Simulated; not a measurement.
Runs of the program on NiO2. The structure is trigonal, space group R-3m (No. 166). The conventional cell has a = 2.804 Å, b = 2.804 Å, c = 20.923 Å, α = 90.00°, β = 90.00°, γ = 120.00°. Ni (site symmetry -3m) is surrounded by 6 O at 1.88 Å. O (site symmetry 3m) is surrounded by 3 Ni at 1.88 Å. The cell comes from a database or a generator and needn't be the stable form of this composition.

```tsv
task	level	potentials or basis	spin	U	cell	k mesh	cutoff (eV)	smearing	hubbard projectors	double counting	other keys	gap on the mesh (eV)	pressure (GPa)	moment (μB)	largest force (eV/Å)
projected density of states	r2SCAN+D4+U	built-in PAW earlier set	collinear, ferromagnetic start	Ni d U = 2 eV	as given	11 × 11 × 11	1080	fermi-dirac 0.01 eV	atomic	amf	-	2.05	-4.2	0.00	0.41
atomic charges	LDA+U	built-in PAW	non-collinear, ferromagnetic start, SOC	Ni d U = 7.0 eV	as given	16 × 16 × 16	420	fermi-dirac 0.15 eV	ortho-atomic (the default)	amf	kpoints.mp_grid.grid = 16 × 16 × 16; scf.algorithm = direct_min; …	2.01	(b)	0.00	(a)
single point	r2SCAN+D4+U	built-in PAW	collinear, ferromagnetic start	Ni d U = 3.5 eV	as given	16 × 16 × 16	500	tetrahedron	ortho-atomic	fll (the default)	kpoints.mp_grid.grid = 16 × 16 × 16	2.08	-4.5	0.00	0.39
density of states	PBEsol+U	built-in PAW	collinear, random start	Ni d U = 6 eV	volume scaled by 1.15	11 × 11 × 11	420	cold 0.1 eV	atomic	fll	accuracy = high	1.23	-15.3	0.00	1.83
atomic charges	revPBE+D3(BJ)+U	built-in PAW	collinear, ferromagnetic start	Ni d U = 6 eV	volume scaled by 0.88	11 × 11 × 11	550	methfessel-paxton 0.05 eV	ortho-atomic (the default)	fll	basis.ecutwfc = 40.4 Ry	2.27	23.0	0.00	2.48
```

Problem. Fill in the values left out.

Solution. (a) 0.96; (b) -8.5.

Caveats: the magnetic or orbital state may not be the lowest; the PAW data sets come from PBE, with cores solved anew for the run's functional, which leaves a small shift of forces and pressure; the starting moments weren't kept; odd divisions of the mesh miss points on the zone boundary, where band edges often lie, so the gap on the mesh can be too wide (some runs); the thresholds are loose for stress (some runs); with tetrahedron occupations forces and stress needn't match the slope of the energy (some runs).

A k mesh can miss the band edges.

Runs at the PBE level aren't shown here.

Time and hardware: 5 timed runs behind this (inputs of 3 atoms) took 25 s to 4.1 min of wall time each (median 1.8 min), on 2 threads of Intel Xeon Platinum 8559C (Emerald Rapids). For example: r2SCAN+D4+U single point, 1.8 min. Launch command: `dft run input.yaml --threads 2 --pin off --max-ram 5120MiB --backend cpu --events-out ev --progress --plain --runs-dir out`. The hosts were shared with other jobs. The program was a development build.
